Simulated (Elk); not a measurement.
# BeS (F-43m) in Elk: a series of runs

The runs below take BeS through band structure, with PBE, LDA.

Program: Elk 11.2.3 (patched build). These are calculated values, not measurements. Logs are shortened: lines on timing, memory, paths and dates and some standing lists are left out, and cuts for length are marked.

## 1. The crystal as given

The structure is cubic, space group F-43m (No. 216). Conventional cell: a = 4.850 Å, b = 4.850 Å, c = 4.850 Å, α = 90.00°, β = 90.00°, γ = 90.00°. Around S (site symmetry -43m) lie 4 Be at 2.10 Å. Around Be (site symmetry -43m) lie 4 S at 2.10 Å.

## 2. Band structure, PBE

Contents of elk.in:

```
tasks
  0
  21

xctype
  20

rgkmax
  8.0

gmaxvr
  14.0

lmaxapw
  9

lmaxo
  8

nrmtscf
  1.5

nempty
  8

epspot
  1e-06

epsengy
  1e-05

maxscl
  120

stype
  3

swidth
  0.001837466

tforce
  .true.

plot1d
  10 80
  0.0 0.0 0.0
  0.5 0.0 0.5
  0.5 0.25 0.75
  0.375 0.375 0.75
  0.0 0.0 0.0
  0.5 0.5 0.5
  0.625 0.25 0.625
  0.5 0.25 0.75
  0.5 0.5 0.5
  0.375 0.375 0.75

sppath
  './'

avec
  0.00000000000 4.58258585222 4.58258585222
  4.58258585222 0.00000000000 4.58258585222
  4.58258585222 4.58258585222 0.00000000000

atoms
  2
  'S.in'
  1
  0.7500000000 0.7500000000 0.7500000000   0.000 0.000 0.000
  'Be.in'
  1
  0.0000000000 0.0000000000 0.0000000000   0.000 0.000 0.000

ngridk
  9 9 9
```

Contents of S.in:

```
 'S'                                        : spsymb
 'sulphur'                                  : spname
  -16.0000                                  : spzn
   58450.91931                              : spmass
  0.500000E-06    2.0400    35.5775    400    : rminsp, rmt, rmaxsp, nrmt
   7                                        : nstsp
   1   0   1   2.00000  T                   : nsp, lsp, ksp, occsp, spcore
   2   0   1   2.00000  T
   2   1   1   2.00000  T
   2   1   2   4.00000  T
   3   0   1   2.00000  F
   3   1   1   2.00000  F
   3   1   2   2.00000  F
   1                                        : apword
    0.1500   0  F                           : apwe0, apwdm, apwve
   0                                        : nlx
  4    : nlorb
   0   2                                    : lorbl, lorbord
    0.1500   0  F                           : lorbe0, lorbdm, lorbve
    0.1500   1  F
   1   2                                    : lorbl, lorbord
    0.1500   0  F                           : lorbe0, lorbdm, lorbve
    0.1500   1  F
   0   2                                    : lorbl, lorbord
    0.1500   0  F                           : lorbe0, lorbdm, lorbve
   -0.6346   0  T
   2   2
    0.3000   0  F
    0.3000   1  F
```

Contents of Be.in:

```
 'Be'                                       : spsymb
 'beryllium'                                : spname
  -4.00000                                  : spzn
   16428.20280                              : spmass
  0.100000E-05    1.6600    40.4673    300    : rminsp, rmt, rmaxsp, nrmt
   2                                        : nstsp
   1   0   1   2.00000  T                   : nsp, lsp, ksp, occsp, spcore
   2   0   1   2.00000  F
   1                                        : apword
    0.1500   0  F                           : apwe0, apwdm, apwve
   0                                        : nlx
   2                                        : nlorb
   0   2                                    : lorbl, lorbord
    0.1500   0  F                           : lorbe0, lorbdm, lorbve
    0.1500   1  F
   1   2                                    : lorbl, lorbord
    0.1500   0  F                           : lorbe0, lorbdm, lorbve
    0.1500   1  F
```

Potentials or basis: APW+lo.

Run with:

```bash
$ OMP_NUM_THREADS=2 elk
```

INFO.OUT:

```text
┌─────────────────────────┐
│ Elk code version 11.2.3 │
└─────────────────────────┘

All units are atomic (Hartree, Bohr, etc.)

┌─────────────────────────────────────────────────┐
│ Ground-state run starting from atomic densities │
└─────────────────────────────────────────────────┘

Lattice vectors :
   0.000000000       4.582585852       4.582585852
   4.582585852       0.000000000       4.582585852
   4.582585852       4.582585852       0.000000000

Reciprocal lattice vectors :
 -0.6855502013      0.6855502013      0.6855502013
  0.6855502013     -0.6855502013      0.6855502013
  0.6855502013      0.6855502013     -0.6855502013

Unit cell volume      :    192.4694590
Brillouin zone volume :    1.288777008

Muffin-tin inner radius fraction :   0.1000000000E-01

Nuclei treated as point charges

Species : 1 (S)
 parameters loaded from : S.in
 name : sulphur
 nuclear charge    :   -16.00000000
 electronic charge :    16.00000000
 atomic mass :    58450.91931
 muffin-tin radius :    2.040000000
 number of radial points in muffin-tin :    597
 inner part over the whole radius :   0.9905094891E-02
 number on inner part of muffin-tin    :    421
 approximate nuclear radius :   0.6195814986E-04
 number of mesh points to nuclear radius :    200
 atomic positions (lattice), magnetic fields (Cartesian) :
  1 :   0.00000000  0.00000000  0.00000000    0.00000000  0.00000000  0.00000000

Species : 2 (Be)
 parameters loaded from : Be.in
 name : beryllium
 nuclear charge    :   -4.000000000
 electronic charge :    4.000000000
 atomic mass :    16428.20280
 muffin-tin radius :    1.660000000
 number of radial points in muffin-tin :    449
 inner part over the whole radius :   0.9703099243E-02
 number on inner part of muffin-tin    :    308
 approximate nuclear radius :   0.4290726161E-04
 number of mesh points to nuclear radius :    128
 atomic positions (lattice), magnetic fields (Cartesian) :
  1 :   0.25000000  0.25000000  0.25000000    0.00000000  0.00000000  0.00000000

Total number of atoms per unit cell :    2
Total muffin-tin volume :    54.72218768
 ratio of muffin-tin to unit cell volume :   0.2843162129

Spin treatment :
 spin-unpolarised

Number of Bravais lattice symmetries :   48
Number of crystal symmetries         :   24
Crystal has no inversion symmetry
Complex Hermitian eigensolver will be used

k-point grid :      9     9     9
k-point offset :    0.000000000       0.000000000       0.000000000
k-point set is reduced with full crystal symmetry group
Total number of k-points :       55

Muffin-tin radius times maximum |G+k| :    8.000000000
 using average radius
Maximum |G+k| for APW functions       :    4.324324324
Maximum (1/2)|G+k|²                   :    9.349890431
Maximum |G| for potential and density :    14.00000000
Constant for pseudocharge density :    7
 order of it for each species :   14  14
 order of it for pair densities of each species (exact exchange by exxq0 0: 16) :   14  10
Radial integration step length :    1

G-vector grid sizes :     30    30    30
Number of G-vectors :     8873

Maximum angular momentum used for
 APW functions            :    9
 outer part of muffin-tin :    8
 inner part of muffin-tin :    2

Total nuclear charge    :   -20.00000000
Total core charge       :    12.00000000
Total valence charge    :    8.000000000
Total excess charge     :    0.000000000
Total electronic charge :    20.00000000

Effective Wigner radius, rₛ :    1.319515229

Number of empty states         :     16
Total number of valence states :     21
Total number of core states    :     12

Third-order local-orbitals added for an l without core states : T
Total number of local-orbitals :     22

Exchange-correlation functional :     20     0     0
 Perdew-Burke-Ernzerhof, Phys. Rev. Lett. 77, 3865 (1996)
 gradient requirement :    1
 generalised gradient approximation (GGA)

Smearing type :    3
[... 16 lines left out ...]

Energies :
 Fermi                       :     0.89765376784159E-01
 sum of occupied eigenvalues :     -231.99803200217
 electron kinetic            :      415.68779640733
 core electron kinetic       :      401.19672788053
 Coulomb                     :     -801.46203498817
 Coulomb potential           :     -608.55873529854
 nuclear-nuclear             :     -73.633660692129
 electron-nuclear            :     -848.32985280196
 Madelung                    :     -497.18266733890
 xc potential                :     -39.127093110961
 exchange                    :     -27.849091258085
 correlation                 :    -0.75940061440269
 electron entropic           :    -0.37374517046035E-11
 total energy                :     -414.38273045333

Density of states at Fermi energy :   0.5440902036E-07
 (states/Hartree/unit cell)

Estimated indirect band gap :   0.1276708552
 from k-point 1 to k-point 31
Estimated direct band gap   :   0.2101359600
 at k-point 1

Charges :
 core                        :    12.00000000
 valence                     :    8.000000000
 interstitial                :    3.152770646
 muffin-tins (core leakage)
  species : 1 (S)
   atom 1                    :    14.18736619     (  0.2039213848E-03)
  species : 2 (Be)
   atom 1                    :    2.659863160     (  0.2373730797E-02)
 total in muffin-tins        :    16.84722935
 total calculated charge     :    19.99744306
 total charge                :    20.00000000
 error                       :   0.2556937642E-02

┌─────────────────┐
│ Loop number : 2 │
└─────────────────┘

Energies :
 Fermi                       :     0.90729037226667E-01
 sum of occupied eigenvalues :     -231.97591550677
 electron kinetic            :      414.68345412719
 core electron kinetic       :      400.44524164828
 Coulomb                     :     -801.45820322876
 Coulomb potential           :     -608.55729339816
 nuclear-nuclear             :     -73.633660692129
 electron-nuclear            :     -848.32335809510
 Madelung                    :     -497.17955652968
 xc potential                :     -38.102076235790
 exchange                    :     -27.848770716169
 correlation                 :    -0.75941226172787
 electron entropic           :    -0.37374468365121E-11
 total energy                :     -415.38293207948

Density of states at Fermi energy :   0.5440897333E-07
 (states/Hartree/unit cell)

Estimated indirect band gap :   0.1275714738
 from k-point 1 to k-point 31
Estimated direct band gap   :   0.2101108989
 at k-point 1

Charges :
 core                        :    12.00000000
 valence                     :    8.000000000
 interstitial                :    3.153226479
 muffin-tins (core leakage)
  species : 1 (S)
   atom 1                    :    14.18717340     (  0.2039576270E-03)
  species : 2 (Be)
   atom 1                    :    2.659600124     (  0.2373657902E-02)
 total in muffin-tins        :    16.84677352
 total calculated charge     :    19.99744306
 total charge                :    20.00000000
 error                       :   0.2556942803E-02

RMS change in Kohn-Sham potential (target) :    5.745324157     (  0.1000000000E-05)
Absolute change in total energy (target)   :    1.000201626     (  0.1000000000E-04)

[... 12 loops left out; their totals and residuals stand in TOTENERGY.OUT and RMSDVS.OUT ...]

┌──────────────────┐
│ Loop number : 15 │
└──────────────────┘

Energies :
 Fermi                       :     0.19683962743852
 sum of occupied eigenvalues :     -229.66635054571
 electron kinetic            :      415.69445043993
 core electron kinetic       :      400.98730689808
 Coulomb                     :     -801.15664983199
 Coulomb potential           :     -608.44184139159
 nuclear-nuclear             :     -73.633660692129
 electron-nuclear            :     -847.80490356278
 Madelung                    :     -496.93572913619
 xc potential                :     -36.918959594060
 exchange                    :     -27.822795209628
 correlation                 :    -0.76048312314589
 electron entropic           :    -0.37381091383708E-11
 total energy                :     -414.04547772483

Density of states at Fermi energy :   0.5440889482E-07
 (states/Hartree/unit cell)

Estimated indirect band gap :   0.1178163941
 from k-point 1 to k-point 31
Estimated direct band gap   :   0.2077788407
 at k-point 1

Charges :
 core                        :    12.00000000
 valence                     :    8.000000000
 interstitial                :    3.192480690
 muffin-tins (core leakage)
  species : 1 (S)
   atom 1                    :    14.17075144     (  0.2058383532E-03)
  species : 2 (Be)
   atom 1                    :    2.636767872     (  0.2347355999E-02)
 total in muffin-tins        :    16.80751931
 total calculated charge     :    19.99746416
 total charge                :    20.00000000
 error                       :   0.2535839016E-02

RMS change in Kohn-Sham potential (target) :   0.1747074602E-06 (  0.1000000000E-05)
Absolute change in total energy (target)   :   0.8747678635E-05 (  0.1000000000E-04)

Convergence targets achieved

┌──────────────────┐
│ Loop number : 16 │
└──────────────────┘

Energies :
 Fermi                       :     0.19683964106068
 sum of occupied eigenvalues :     -229.66634996466
 electron kinetic            :      415.69445080971
 core electron kinetic       :      400.98730712739
 Coulomb                     :     -801.15664959849
 Coulomb potential           :     -608.44184124630
 nuclear-nuclear             :     -73.633660692129
 electron-nuclear            :     -847.80490321584
 Madelung                    :     -496.93572897534
 xc potential                :     -36.918959528060
 exchange                    :     -27.822795190318
 correlation                 :    -0.76048312455267
 electron entropic           :    -0.37381091383708E-11
 total energy                :     -414.04547710365

Density of states at Fermi energy :   0.5440889583E-07
 (states/Hartree/unit cell)

Estimated indirect band gap :   0.1178163720
 from k-point 1 to k-point 31
Estimated direct band gap   :   0.2077788410
 at k-point 1

Charges :
 core                        :    12.00000000
 valence                     :    8.000000000
 interstitial                :    3.192480694
 muffin-tins (core leakage)
  species : 1 (S)
   atom 1                    :    14.17075144     (  0.2058383591E-03)
  species : 2 (Be)
   atom 1                    :    2.636767863     (  0.2347355989E-02)
 total in muffin-tins        :    16.80751931
 total calculated charge     :    19.99746416
 total charge                :    20.00000000
 error                       :   0.2535839009E-02

┌──────────────────────────────┐
│ Self-consistent loop stopped │
└──────────────────────────────┘

Warning : core states of species 1 leak from the muffin-tin :   0.2058383591E-03

Warning : core states of species 2 leak from the muffin-tin :   0.2347355989E-02

Warning : forces by one radial function for each l from d on (see nxlo)

Wrote STATE.OUT

Warning : forces can be off the total's slope at a low rgkmax or by a GGA

Forces :
 species :    1 (S)
  atom :    1
   Hellmann-Feynman          :     0.00000000   -0.00000000    0.00000000
   IBS                       :    -0.00000000    0.00000000   -0.00000000
   total force               :    -0.00000000   -0.00000000   -0.00000000
   total magnitude           :     0.00000000
 species :    2 (Be)
  atom :    1
   Hellmann-Feynman          :    -0.00000000   -0.00000000    0.00000000
   IBS                       :     0.00000000    0.00000000   -0.00000000
   total force               :     0.00000000    0.00000000    0.00000000
   total magnitude           :     0.00000000
```

It took 22 s on 2 threads of Arm Neoverse V2, shared host; peak memory 0.09 GiB.

What came out:

```yaml
Free_energy: -11266.7514 eV
Band_gap_on_the_k_mesh: 3.21 eV, indirect (least direct gap 5.65 eV)
Band_gap_along_the_path: 3.11 eV, indirect (least direct gap 5.63 eV)
```

Levels at the corners of the path, in eV from the valence-band top:
```tsv
point	band 2	band 3	band 4	band 5	band 6	band 7
Γ	0.00	0.00	0.00	5.65	5.65	5.65
X	-5.02	-2.64	-2.64	3.11	4.91	12.74
W	-4.25	-3.86	-3.34	6.47	8.07	8.43
K	-4.55	-4.10	-2.19	4.36	7.50	10.52
Γ	0.00	0.00	0.00	5.65	5.65	5.65
L	-5.78	-1.03	-1.03	5.47	6.54	6.54
U	-4.55	-4.10	-2.19	4.36	7.50	10.52
W	-4.25	-3.86	-3.34	6.47	8.07	8.43
L	-5.78	-1.03	-1.03	5.47	6.54	6.54
K	-4.55	-4.10	-2.19	4.36	7.50	10.52
```

Caveat: the mesh misses the band edges, which the band path finds closer together; some core charge leaks from the spheres.

## 3. Band structure, LDA

Changes to elk.in since step 2:

```diff
@@ -5,3 +5,3 @@
 xctype
-  20
+  3
```

S.in is that of step 2.

Be.in is that of step 2.

Potentials or basis: APW+lo.

Run with:

```bash
$ OMP_NUM_THREADS=2 elk
```

Wall time 22 s (2 threads of Arm Neoverse V2, shared host); peak memory 0.09 GiB.

Results (log left out):

```yaml
Free_energy: -11229.9087 eV
Band_gap_on_the_k_mesh: 3.00 eV, indirect (least direct gap 5.52 eV)
Band_gap_along_the_path: 2.90 eV, indirect (least direct gap 5.46 eV)
```

Levels at the corners of the path, in eV from the valence-band top:
| point | band 1 | band 2 | band 3 | band 4 | band 5 | band 6 | band 7 | band 8 |
| --- | --- | --- | --- | --- | --- | --- | --- | --- |
| Γ | -13.67 | 0.00 | 0.00 | 0.00 | 5.52 | 5.52 | 5.52 | 5.66 |
| X | -11.50 | -5.04 | -2.67 | -2.67 | 2.90 | 4.79 | 12.55 | 12.55 |
| W | -11.44 | -4.24 | -3.93 | -3.41 | 6.30 | 7.88 | 8.25 | 8.78 |
| K | -11.50 | -4.56 | -4.16 | -2.22 | 4.18 | 7.36 | 10.38 | 11.18 |
| Γ | -13.67 | 0.00 | 0.00 | 0.00 | 5.52 | 5.52 | 5.52 | 5.66 |
| L | -12.04 | -5.84 | -1.05 | -1.05 | 5.34 | 6.41 | 6.41 | 10.94 |
| U | -11.50 | -4.56 | -4.16 | -2.22 | 4.18 | 7.36 | 10.38 | 11.18 |
| W | -11.44 | -4.24 | -3.93 | -3.41 | 6.30 | 7.88 | 8.25 | 8.78 |
| L | -12.04 | -5.84 | -1.05 | -1.05 | 5.34 | 6.41 | 6.41 | 10.94 |
| K | -11.50 | -4.56 | -4.16 | -2.22 | 4.18 | 7.36 | 10.38 | 11.18 |

Caveat: the mesh misses the band edges, which the band path finds closer together; some core charge leaks from the spheres.
